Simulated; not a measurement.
# YN (F-43m): further runs

One crystal, YN, is run at these levels: HSE06 form with a typed share of exact exchange; tasks: single point.

All numbers are computed with an electronic-structure code; they aren't measurements. Logs are shortened: lines on timing, memory, paths and dates and some standing lists are left out, and cuts for length are marked.

### 1 The structure

The structure is cubic, space group F-43m (No. 216). Conventional cell: a = 5.296 Å, b = 5.296 Å, c = 5.296 Å, α = 90.00°, β = 90.00°, γ = 90.00°. Y (site symmetry -43m) has 4 N at 2.29 Å as nearest neighbours. N (site symmetry -43m) is surrounded by 4 Y at 2.29 Å.

The cell comes from a database or a generator and needn't be the stable form of this composition.

### 2 Single point, HSE06 form with a typed share of exact exchange

input.yaml

```yaml
crystal:
  lattice:
    - [0.0, 2.647993, 2.647993]
    - [2.647993, 0.0, 2.647993]
    - [2.647993, 2.647993, 0.0]
  atoms:
    - { symbol: "Y", position: [0.0, 0.0, 0.0] }
    - { symbol: "N", position: [0.25, 0.25, 0.25] }
hamiltonian:
  xc: { exchange: pbe, correlation: pbe, exx: { coeff: 0.05, omega: 0.2 } }
  pseudopotentials: { kind: paw }
kpoints:
  mp_grid: { grid: [5, 5, 5] }
scf:
  occupations: { method: fermi_dirac, width: 0.05 }
output:
  forces: true
  stress: true
  eigenvalues: true
```

Potentials or basis: built-in PAW.

Run with:

```
> dft run input.yaml --threads 2 --pin off --max-ram 5632MiB --backend cpu --events-out ev --progress --plain --runs-dir out
```

What it wrote:

```text
Warning: output.stress: scf.convergence.dr2_threshold = 1e-7 eV (the SCF's general default) is looser than the 2e-10 eV advised for a printed stress (1e-10 eV for each atom of the cell: 2). What an SCF threshold leaves in a stress goes as its square root, and in the free energy as the threshold itself, and one threshold admits the most on a small cell: of the crystals measured, under no hybrid functional and no lock of the moments, on runs that ended without the residual-converged pass, on stresses that held no estimate of that error, the worst erred by over 100 MPa in a component at 1e-7 eV an atom and by under 5 at 1e-10. Set scf.convergence.dr2_threshold to 2e-10 eV or tighter. The threshold is an SCF's pass mark: one that does not reach it within its budget of iterations ends unconverged, or closes short of it on a stop that the run arms, and scf.convergence.dr2_threshold's page says what that costs each kind of run
Warning: output.stress: scf.exx.energy_threshold = 1e-6 eV is looser than the 2e-8 eV advised for a stress under a hybrid functional (1e-8 eV for each atom of the cell: 2). Every SCF of the exchange loop can meet its threshold on dr2 while the loop round them stops early: no threshold on dr2 bounds what that leaves in the stress. Set scf.exx.energy_threshold to 2e-8 eV or tighter. The threshold is the loop's pass mark: a loop that does not reach it within its budget of cycles ends unconverged, and scf.exx.energy_threshold's page has the law
Warning: RAYON_NUM_THREADS=2 ignored (pool sized by the plan → 2); use --threads N
Engine: dft, x86_64-unknown-linux-gnu
Pseudopotentials: kind: paw
Pseudopotential: Y, paw, valence charge 11, recommended cutoff 420 eV (normal), Y.paw
Pseudopotential: N, paw, valence charge 5, recommended cutoff 420 eV (normal), N.paw
Functional definition: unnamed
  parameter a_1 = 0.05
  parameter omega_1 = 0.2/angstrom
  exchange = pbe_x + (-a_1)*pbe_x_sr(omega_1) + a_1*exact_x_sr(omega_1)
  correlation = pbe_c
Crystal: 2 atoms, lattice volume = 37.135 Å³
Basis set: ecut = 420 eV, 725 PW (Γ), exchange–correlation on 54×54×54 points (8 copies of the dense FFT grid, shifted against one another)
Bands: 12, of which v1, the nominal top of the filled ones, is band 8 counted from 1 (7 counted from 0)
Symmetry: 24 space group operations
Space group: F-43m (ITA 216), of the structure as read, at distance tolerance 3.3e-5 Å
k-points: 10 of 125 (time reversal used)
Non-local potential: Y, projectors of the file, l = 0: 3, l = 1: 2, l = 2: 2, l = 3: 1
Non-local potential: N, projectors of the file, l = 0: 2, l = 1: 2, l = 2: 1
PAW form: soft (Blöchl's): semilocal exchange-correlation on the pseudo side does not see the compensation charge
PAW frozen core: Y, regenerated for the run's functional, and the local potential with it (the file was generated under x = pbe(κ = 0.804, μ = 0.2195149727645171), c = pbe(β = 0.06672455060314922))
PAW frozen core: N, regenerated for the run's functional, and the local potential with it (the file was generated under x = pbe(κ = 0.804, μ = 0.2195149727645171), c = pbe(β = 0.06672455060314922))
PAW one-centre angular grid: Y, 590 points (default); XC on 64 Gauss nodes
PAW one-centre angular grid: N, 110 points (default); XC on 64 Gauss nodes
Initial density: superposition of atomic densities (neutral atoms: chi_scale 0, normalization atom), corrected by the library's trained network
Initial wavefunctions: pseudopotential atomic-orbital guess
[... 16 lines left out ...]
SCF iter   4: F=—  HF=-4236.047860 eV  |F-HF|=—  |Δ(HF+E_count)|=   7.55e-5  Δρ=2.00e-4  dr2=2.10e-5  ethr=1.05e-6  ⟨swp⟩=2.0  Hψ=200  notcnv=0
SCF iter   5: F=—  HF=-4236.047860 eV  |F-HF|=—  |Δ(HF+E_count)|=   1.70e-7  Δρ=5.34e-5  dr2=8.93e-7  ethr=1.30e-7  ⟨swp⟩=3.1  Hψ=230  notcnv=0
SCF iter   6: F=-4236.047861 eV  HF=-4236.047861 eV  |F-HF|=2.27e-7  |Δ(HF+E_count)|=   5.48e-7  Δρ=8.28e-6  dr2=3.35e-8  ethr=4.36e-9  ⟨swp⟩=3.9  Hψ=326  notcnv=0  defer=2
SCF 2 converged in 6 iterations: F = -4236.047861 eV  dr2 = 3.35e-8
hybrid outer 1: dexx = +6.918e-5 eV, tail = 8.39e-8 eV
Exchange kernel: α = 0.0500, screened, ω = 0.2000 Å⁻¹, Wigner–Seitz truncation, v(0) = 1122.4246 eV·Å³, q-mesh 5×5×5, nearest image of the exchange supercell L = 18.72 Å, pair-density grid 15×15×15, without the augmentation charges, whose exchange is taken in its separable form by FFT convolution over the k-point mesh (sized by the pseudopotential files, 24×24×24 at the most), smooth part of the exact exchange by density-matrix convolution
Frozen-core exchange: fock
SCF iter   1: F=—  HF=-4236.047862 eV  |F-HF|=—  |Δ(HF+E_count)|=         —  Δρ=1.39e-5  dr2=7.44e-8  ethr=2.62e-9  ⟨swp⟩=7.0  Hψ=393  notcnv=0
preconditioner: auto → none  [insulator: Δε(μ)=2.430 eV  Ē_g=16.719 eV  σ=0.050 eV  W_gap=1.00  n_scr=8 (ndim 8)  ℏωp=22.8 eV  f_vac=0.000  D(μ)=0.00/eV (n_scr^D=0)]
SCF iter   2: F=-4236.047862 eV  HF=-4236.047862 eV  |F-HF|=2.17e-9  |Δ(HF+E_count)|=   4.99e-9  Δρ=3.75e-6  dr2=2.10e-9  ethr=4.64e-10  ⟨swp⟩=3.0  Hψ=223  notcnv=0
SCF 3 converged in 2 iterations: F = -4236.047862 eV  dr2 = 2.10e-9
  Residual-converged pass: ⟨swp⟩=3.3  Hψ=274  notcnv=0  max |occ|·‖R‖ = 2.3e-6 eV (tolerance 2.4e-6 eV)  dr2=2.27e-9  dr2_onsite=2.02e-10  max |Δocc| = 9.1e-20
hybrid outer 2: dexx = +6.881e-10 eV, tail = 4.54e-9 eV, Δε = 1.98e-4 eV (about 4.67e-5 eV left of the loop's levels)
hybrid SCF converged: 2 outer / 8 inner (+2 warm-up), last move |dexx| = 6.88e-10 eV, tail = 4.54e-9 eV
Stability not checked: this state was not tested for a lower state beside it, because the functional holds exact exchange (a hybrid, or Hartree-Fock), whose exchange loop this test does not read (fock_operator; see scf.lower_state_search)
Free energy (F): -4236.047862 eV
Frozen-core exchange: fock
Harris-Foulkes:  -4236.047862 eV  (|F-HF|=2.17e-9)
Internal energy: -4236.047862 eV  (E = F + TS)
E sigma→0 (E₀):  -4236.047862 eV
Fermi energy:    9.190075 eV
--- Per-component energies (eV) ---
  E_band       = -106.244269
  E_kinetic    = 435.877717
  E_local      = -816.428306  (includes V_loc(G=0)·N_el)
  E_nonlocal   = 95.169985
  E_hartree    = 266.734799
  E_xc         = -225.362453
  E_vxc        = -265.736604  (∫ρ·V_xc dr)
  E_exx        = -8.138017  (= α·E_x^exact, valence–valence)
  E_paw        = -2953.870355  (= ΣΔE_a)
  E_vpaw       = -72.320422  (= ΣTr[D̂ρ^β])
  E_aug_tail   = 0.000095  (compensation charges beyond the density's cutoff)
  E_ewald      = -1029.950987
  E_core_change = -0.080338  (= ΣΔE_core)
  E_smearing   = -0.000000  (= −TS)
  E_closure    = 0.000000  (closes the sum)
  Σ components = -4236.047862   (vs F -4236.047862, Δ=0.00e0)
--- Forces (eV/Å), atoms counted from 1 ---
  atom   1  Y      0.00000000    -0.00000000    -0.00000000
  atom   2  N     -0.00000000     0.00000000     0.00000000
  max |Σ_I F_I| component: 3.70e-17 eV/Å
--- Stress (GPa, compression-positive) ---
       -1.409017       0.000000      -0.000000
        0.000000      -1.409017       0.000000
       -0.000000       0.000000      -1.409017
  P = ⅓ Tr σ = -1.4090 GPa (-14.090 kbar)
--- Band table (eV; the first three rows and the last of 10) ---
  k-point 0: bands = ["-32.7719", "-12.3833", "-12.3833", "-12.3833", "-3.9891", "6.5632", "6.5632", "6.5632", "10.3132", "13.7817", "13.7817", "16.8820"]
  k-point 1: bands = ["-32.7546", "-12.6209", "-12.4098", "-12.4098", "-3.6867", "6.1835", "6.7669", "6.7669", "11.7555", "13.3968", "13.3968", "16.1864"]
  k-point 2: bands = ["-32.7264", "-12.9728", "-12.4520", "-12.4520", "-3.2907", "6.4048", "7.0253", "7.0253", "12.7046", "13.7795", "13.7795", "15.2430"]
  k-point 9: bands = ["-32.7092", "-12.9388", "-12.6646", "-12.5470", "-3.0182", "6.3043", "7.1005", "7.8826", "10.9121", "12.8804", "14.6803", "16.2865"]
```

It took 17 s on 2 threads of Intel Xeon at 2.70GHz, shared host; peak memory 0.77 GiB.

What came out:

| Quantity | Value |
| --- | --- |
| Free energy | -4236.0479 eV |
| Pressure | -1.4 GPa |
| Band gap on the k mesh | 2.43 eV, indirect (least direct gap 2.69 eV) |

Caveat: odd divisions of the mesh miss points on the zone boundary, where band edges often lie, so the gap on the mesh can be too wide; the PAW data sets come from PBE, with cores solved anew for the run's functional, which leaves a small shift of forces and pressure; the thresholds are loose for stress.

[end of part 1 of 2]
